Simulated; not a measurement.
# SrBi2O6 (P-31m) in the unnamed code: single point with HSE06

Aim: the single point of SrBi2O6 with HSE06.

All numbers are computed with the unnamed code; they aren't measurements. Logs are shortened: lines on timing, memory, paths and dates and some standing lists are left out, and cuts for length are marked.

## (1) Starting point

The structure is trigonal, space group P-31m (No. 162). The conventional cell has a = 5.541 Å, b = 5.541 Å, c = 5.340 Å, α = 90.00°, β = 90.00°, γ = 120.00°. Bi (site symmetry 32) is surrounded by 6 O at 2.12 Å. Sr (site symmetry -3m) is surrounded by 6 O at 2.54 Å. O (site symmetry m) is surrounded by 2 Bi at 2.12 Å.

## (2) Single point, HSE06

The input, input:

```
crystal:
  lattice:
    - [5.5406, 0.0, 0.0]
    - [-2.7703, 4.7983003522, 0.0]
    - [0.0, 0.0, 5.34]
  atoms:
    - { symbol: Bi, position: [0.6666666667, 0.3333333333, 0.5] }
    - { symbol: Bi, position: [0.3333333333, 0.6666666667, 0.5] }
    - { symbol: Sr, position: [0.0, 0.0, 0.0] }
    - { symbol: O, position: [0.6278, 0.6278, 0.7236] }
    - { symbol: O, position: [0.3722, 0.0, 0.7236] }
    - { symbol: O, position: [0.0, 0.3722, 0.7236] }
    - { symbol: O, position: [0.3722, 0.3722, 0.2764] }
    - { symbol: O, position: [0.0, 0.6278, 0.2764] }
    - { symbol: O, position: [0.6278, 0.0, 0.2764] }
hamiltonian:
  xc: hse06
  pseudopotentials: { kind: paw }
kpoints:
  mp_grid: { grid: [4, 4, 4] }
scf:
  occupations: { method: fermi_dirac, width: 0.05 }
output:
  forces: true
  stress: true
  eigenvalues: true
  write_density: true
  write_potential: true
  elf: true
  volumetric_format: npy
```

Potentials or basis: unnamed-code PAW.

The program printed:

```text
Warning: output.stress: scf.convergence.dr2_threshold = 1e-7 eV (the SCF's general default) is looser than the 9e-10 eV advised for a printed stress (1e-10 eV for each atom of the cell: 9). What an SCF threshold leaves in a stress goes as its square root, and in the free energy as the threshold itself, and one threshold admits the most on a small cell: of the crystals measured, under no hybrid functional and no lock of the moments, on runs that ended without the residual-converged pass, on stresses that held no estimate of that error, the worst erred by over 100 MPa in a component at 1e-7 eV an atom and by under 5 at 1e-10. Set scf.convergence.dr2_threshold to 9e-10 eV or tighter. The threshold is an SCF's pass mark: one that does not reach it within its budget of iterations ends unconverged, or closes short of it on a stop that the run arms, and scf.convergence.dr2_threshold's page says what that costs each kind of run
Warning: output.stress: scf.exx.energy_threshold = 1e-6 eV is looser than the 9e-8 eV advised for a stress under a hybrid functional (1e-8 eV for each atom of the cell: 9). Every SCF of the exchange loop can meet its threshold on dr2 while the loop round them stops early: no threshold on dr2 bounds what that leaves in the stress. Set scf.exx.energy_threshold to 9e-8 eV or tighter. The threshold is the loop's pass mark: a loop that does not reach it within its budget of cycles ends unconverged, and scf.exx.energy_threshold's page has the law
GPUs: using 1 of 1 available (devices: 1).
Engine: dft, x86_64-unknown-linux-gnu
Pseudopotentials: kind: paw
Pseudopotential: Bi, paw, valence charge 15, recommended cutoff 420 eV (normal), Bi.paw
Pseudopotential: Sr, paw, valence charge 10, recommended cutoff 420 eV (normal), Sr.paw
Pseudopotential: O, paw, valence charge 6, recommended cutoff 420 eV (normal), O.paw
Functional definition: HSE06
  parameter a = 0.25
  parameter omega = 0.11/bohr
  exchange = pbe_x - a*pbe_x_sr(omega) + a*exact_x_sr(omega)
  correlation = pbe_c
device memory: the entry about to start is reckoned to put 1.7 GiB on a device that reports 68.6 GiB free (of which the cap on the GPU budget leaves the run 18.0 GiB)
GPU FFT provider: cuFFT
GPU libraries: cuBLAS 13.8.2, cuFFT 12.4.0, cuSOLVER 12.3.4
Crystal: 9 atoms, lattice volume = 141.966 Å³
Basis set: ecut = 420 eV, 2777 PW (Γ), exchange–correlation on 80×80×72 points (8 copies of the dense FFT grid, shifted against one another)
Bands: 47, of which v1, the nominal top of the filled ones, is band 38 counted from 1 (37 counted from 0)
Symmetry: 12 space group operations
Space group: P-31m (ITA 162), of the structure as read, at distance tolerance 5.2e-5 Å
k-points: 13 of 64
Non-local potential: Bi, projectors of the file, l = 0: 2, l = 1: 2, l = 2: 2, l = 3: 2
Non-local potential: Sr, projectors of the file, l = 0: 3, l = 1: 2, l = 2: 2
Non-local potential: O, projectors of the file, l = 0: 2, l = 1: 2, l = 2: 1
PAW form: soft (Blöchl's): semilocal exchange-correlation on the pseudo side does not see the compensation charge
PAW frozen core: Bi, regenerated for the run's functional, and the local potential with it (the file was generated under x = pbe(κ = 0.804, μ = 0.2195149727645171), c = pbe(β = 0.06672455060314922))
PAW frozen core: Sr, regenerated for the run's functional, and the local potential with it (the file was generated under x = pbe(κ = 0.804, μ = 0.2195149727645171), c = pbe(β = 0.06672455060314922))
PAW frozen core: O, regenerated for the run's functional, and the local potential with it (the file was generated under x = pbe(κ = 0.804, μ = 0.2195149727645171), c = pbe(β = 0.06672455060314922))
PAW one-centre angular grid: Bi, 590 points (default); XC on 64 Gauss nodes
PAW one-centre angular grid: Sr, 110 points (default); XC on 64 Gauss nodes
PAW one-centre angular grid: O, 110 points (default); XC on 96 Gauss nodes
Initial density: superposition of atomic densities (neutral atoms: chi_scale 0, normalization atom), corrected by the library's trained network
Initial wavefunctions: pseudopotential atomic-orbital guess
GPU buffer pool allocated for 57600 grid points (all kernels)
GPU transforms: local potential and band sums: pruned to the plane-wave sphere, on 40×40×36
Functional: x = pbe(κ = 0.804, μ = 0.2195149727645171), c = pbe(β = 0.06672455060314922), warm-up for x = pbe(κ = 0.804, μ = 0.2195149727645171) + 0.25 (exact − pbe) at short range (hse, ω = 0.20786987370883472 Å⁻¹), c = pbe(β = 0.06672455060314922); HSE06 as pw.x's `hse` composes it (authors' and Libxc's form: `xc: wpbeh`)
[... 36 lines left out ...]
SCF iter   2: F=—  HF=-31747.126910 eV  |F-HF|=—  |Δ(HF+E_count)|=   1.14e-6  Δρ=3.04e-5  dr2=4.88e-7  ethr=3.45e-9  ⟨swp⟩=4.0  Hψ=1808  notcnv=0
SCF iter   3: F=—  HF=-31747.126911 eV  |F-HF|=—  |Δ(HF+E_count)|=   9.35e-7  Δρ=1.10e-5  dr2=9.61e-8  ethr=5.19e-10  ⟨swp⟩=5.3  Hψ=1589  notcnv=0  defer=1
SCF iter   4: F=-31747.126911 eV  HF=-31747.126911 eV  |F-HF|=5.71e-10  |Δ(HF+E_count)|=   2.15e-8  Δρ=1.82e-6  dr2=2.20e-9  ethr=1.21e-10  ⟨swp⟩=3.6  Hψ=1499  notcnv=0  defer=1
SCF 3 converged in 4 iterations: F = -31747.126911 eV  dr2 = 2.20e-9
  Residual-converged pass: ⟨swp⟩=4.0  Hψ=1864  notcnv=0  max |occ|·‖R‖ = 9.3e-7 eV (tolerance 9.4e-7 eV)  dr2=2.33e-9  dr2_onsite=6.59e-10  max |Δocc| = 2.1e-21
hybrid outer 2: dexx = +1.115e-6 eV, tail = 2.82e-8 eV, Δε = 2.28e-3 eV (about 4.99e-5 eV left of the loop's levels), ΔF = 1.15e-2 eV/Å (tail 1.16e-3)
GPU FFT provider: cuFFT
GPU libraries: cuBLAS 13.8.2, cuFFT 12.4.0, cuSOLVER 12.3.4
GPU buffer pool allocated for 57600 grid points (all kernels)
GPU transforms: local potential and band sums: pruned to the plane-wave sphere, on 40×40×36
Exchange kernel: α = 0.2500, screened, ω = 0.2079 Å⁻¹, Wigner–Seitz truncation, v(0) = 1046.2267 eV·Å³, q-mesh 4×4×4, nearest image of the exchange supercell L = 21.36 Å, pair-density grid 27×27×27, without the augmentation charges, whose exchange is taken in its separable form by FFT convolution over the k-point mesh (sized by the pseudopotential files, 36×36×36 at the most), smooth part of the exact exchange by density-matrix convolution in up to 4.48 GiB of GPU memory as planned if the GPU has room (build and FFT work areas not counted)
Frozen-core exchange: fock
SCF iter   1: F=—  HF=-31747.126911 eV  |F-HF|=—  |Δ(HF+E_count)|=         —  Δρ=4.06e-6  dr2=7.12e-9  ethr=1.85e-10  ⟨swp⟩=8.5  Hψ=1627  notcnv=0
preconditioner: auto → none  [insulator: Δε(μ)=2.831 eV  Ē_g=19.947 eV  σ=0.050 eV  W_gap=1.00  n_scr=28 (ndim 8)  ℏωp=26.8 eV  f_vac=0.115  D(μ)=0.00/eV (n_scr^D=0)]
SCF iter   2: F=-31747.126911 eV  HF=-31747.126911 eV  |F-HF|=8.88e-10  |Δ(HF+E_count)|=   2.07e-9  Δρ=1.27e-6  dr2=9.78e-10  ethr=9.25e-12  ⟨swp⟩=3.0  Hψ=1299  notcnv=0
SCF 4 converged in 2 iterations: F = -31747.126911 eV  dr2 = 9.78e-10
  Residual-converged pass: ⟨swp⟩=3.3  Hψ=1564  notcnv=0  max |occ|·‖R‖ = 1.2e-6 eV (tolerance 1.2e-6 eV)  dr2=9.33e-10  dr2_onsite=2.38e-10  max |Δocc| = 1.9e-22
hybrid outer 3: dexx = +7.630e-10 eV, tail = 2.44e-9 eV, Δε = 3.84e-5 eV (about 1.54e-5 eV left of the loop's levels), ΔF = 5.53e-5 eV/Å (tail 1.17e-4)
hybrid SCF converged: 3 outer / 12 inner (+3 warm-up), last move |dexx| = 7.63e-10 eV, tail = 2.44e-9 eV
Stability not checked: this state was not tested for a lower state beside it, because the functional holds exact exchange (a hybrid, or Hartree-Fock), whose exchange loop this test does not read (fock_operator; see scf.lower_state_search)
Free energy (F): -31747.126911 eV
Frozen-core exchange: fock
Harris-Foulkes:  -31747.126911 eV  (|F-HF|=8.88e-10)
Internal energy: -31747.126911 eV  (E = F + TS)
E sigma→0 (E₀):  -31747.126911 eV
Fermi energy:    6.569275 eV
--- Per-component energies (eV) ---
  E_band       = -511.982572
  E_kinetic    = 1899.819279
  E_local      = -6497.763149  (includes V_loc(G=0)·N_el)
  E_nonlocal   = 1629.777644
  E_hartree    = 2229.548188
  E_xc         = -728.019560
  E_vxc        = -799.056007  (∫ρ·V_xc dr)
  E_exx        = -209.242528  (= α·E_x^exact, valence–valence)
  E_paw        = -24969.475302  (= ΣΔE_a)
  E_vpaw       = -785.384737  (= ΣTr[D̂ρ^β])
  E_aug_tail   = 0.012786  (compensation charges beyond the density's cutoff)
  E_ewald      = -5101.555202
  E_core_change = -0.229071  (= ΣΔE_core)
  E_smearing   = -0.000000  (= −TS)
  E_closure    = 0.000003  (closes the sum)
  Σ components = -31747.126911   (vs F -31747.126911, Δ=3.64e-12)
--- Forces (eV/Å), atoms counted from 1 ---
  atom   1  Bi    -0.00000000    -0.00000000    -0.00000000
  atom   2  Bi     0.00000000     0.00000000     0.00000000
  atom   3  Sr    -0.00000000     0.00000000     0.00000000
  atom   4  O     -0.13942055    -0.24148347    -0.73819210
  atom   5  O      0.27884109    -0.00000000    -0.73819210
  atom   6  O     -0.13942055     0.24148347    -0.73819210
  atom   7  O      0.13942055     0.24148347     0.73819210
  atom   8  O      0.13942055    -0.24148347     0.73819210
  atom   9  O     -0.27884109     0.00000000     0.73819210
  max |Σ_I F_I| component: 2.22e-16 eV/Å
--- Stress (GPa, compression-positive) ---
       -1.344950      -0.000000       0.000000
        0.000000      -1.344950       0.000000
        0.000000       0.000000      -3.519948
  P = ⅓ Tr σ = -2.0699 GPa (-20.699 kbar)
--- Band table (eV; the first three rows and the last of 13) ---
  k-point 0: bands = ["-28.1422", "-18.1245", "-18.1245", "-17.8737", "-17.8737", "-17.4811", "-17.4083", "-17.4083", "-17.3696", "-17.3696", "-17.2906", "-14.6131", "-12.8446", "-12.3778", "-12.3778", "-11.5102", "-11.5102", "-8.7842", "-8.7054", "-8.7054", "-4.5643", "-2.0022", "1.1421", "1.1655", "1.1655", "2.2324", "2.2324", "3.5221", "4.0346", "4.1309", "4.1309", "4.4399", "4.4399", "4.7565", "4.8236", "4.8236", "4.9641", "4.9641", "7.8995", "10.2039", "13.4371", "14.6429", "14.7264", "14.7264", "16.0639", "16.2048", "16.2048"]
  k-point 1: bands = ["-28.1420", "-18.1252", "-18.1252", "-17.8740", "-17.8740", "-17.4810", "-17.4085", "-17.4085", "-17.3696", "-17.3696", "-17.2902", "-14.6181", "-12.8201", "-12.4101", "-12.4101", "-11.4337", "-11.4337", "-8.8572", "-8.7716", "-8.7716", "-4.5409", "-1.8158", "1.0430", "1.3041", "1.3041", "2.0933", "2.0933", "3.6489", "3.7913", "4.2260", "4.2260", "4.3712", "4.3712", "4.4280", "4.8950", "4.8950", "4.9330", "4.9330", "8.4026", "10.3801", "13.0697", "14.8817", "14.8817", "15.1076", "15.8127", "15.8127", "16.0769"]
  k-point 2: bands = ["-28.1418", "-18.1258", "-18.1258", "-17.8742", "-17.8742", "-17.4809", "-17.4086", "-17.4086", "-17.3696", "-17.3696", "-17.2898", "-14.6230", "-12.7952", "-12.4385", "-12.4385", "-11.3587", "-11.3587", "-8.9292", "-8.8400", "-8.8400", "-4.5170", "-1.6171", "0.9460", "1.4573", "1.4573", "1.9747", "1.9747", "3.4707", "3.8914", "4.0360", "4.0360", "4.1187", "4.6666", "4.6666", "4.7875", "4.7875", "4.9696", "4.9696", "8.8614", "10.5562", "12.7508", "15.0805", "15.0805", "15.5312", "15.5312", "15.6079", "16.0655"]
  k-point 12: bands = ["-28.1415", "-18.3199", "-18.0966", "-17.9020", "-17.5985", "-17.5417", "-17.4637", "-17.4631", "-17.3209", "-17.3144", "-17.2798", "-14.0130", "-13.3865", "-12.8581", "-12.2765", "-11.7237", "-11.0843", "-8.8848", "-8.8587", "-8.7852", "-3.4749", "-2.5754", "1.1030", "1.3648", "1.8115", "2.2093", "2.8926", "2.9081", "3.5091", "3.8433", "4.1080", "4.2382", "4.3273", "4.4816", "4.5391", "4.8429", "4.9333", "5.0681", "9.3547", "9.8625", "14.0436", "14.2342", "14.3995", "15.3281", "15.5871", "15.8546", "16.1323"]
```

Wall time 51 s (1 × NVIDIA H100 80GB HBM3 with 2 threads of AMD EPYC 7R13 (Zen 3), shared host); peak memory 3 GiB.

What came out:

```
Free energy            : -31747.1269 eV
Pressure               : -2.1 GPa
Largest force          : 0.789 eV/Å
Band gap on the k mesh : 2.83 eV, indirect (least direct gap 2.94 eV)
```

Forces on the atoms (eV/Å):
```
Bi   0.000  0.000  0.000
Bi   0.000  0.000  0.000
Sr   0.000  0.000  0.000
O   -0.139 -0.241 -0.738
O    0.279  0.000 -0.738
O   -0.139  0.241 -0.738
O    0.139  0.241  0.738
O    0.139 -0.241  0.738
O   -0.279  0.000  0.738
```

Stress tensor (GPa, compression positive):
```
-1.34  0.00  0.00
 0.00 -1.34  0.00
 0.00  0.00 -3.52
```

Levels at points of the mesh, in eV from the valence-band top:
```tsv
k point	band 34	band 35	band 36	band 37	band 38	band 39	band 40	band 41	band 42	band 43
(0.00, 0.00, 0.00)	-0.31	-0.24	-0.24	-0.10	-0.10	2.83	5.14	8.37	9.57	9.66
(0.00, 0.00, -0.50)	-0.40	-0.28	-0.28	-0.10	-0.10	3.79	5.49	7.68	10.01	10.01
(0.00, -0.50, 0.00)	-0.47	-0.31	-0.22	-0.16	-0.09	4.49	4.72	8.51	9.23	9.64
(0.00, -0.50, -0.50)	-0.53	-0.39	-0.33	-0.17	-0.16	4.30	4.91	8.98	9.33	9.55
```

Caveat: the pressure holds a Pulay correction of +0.4 GPa for the finite cutoff; spin-orbit coupling is left out, which as a rule narrows the gap of such compounds by several tenths of an eV; the PAW data sets come from PBE, with cores solved anew for the run's functional, which leaves a small shift of forces and pressure; the thresholds are loose for stress.
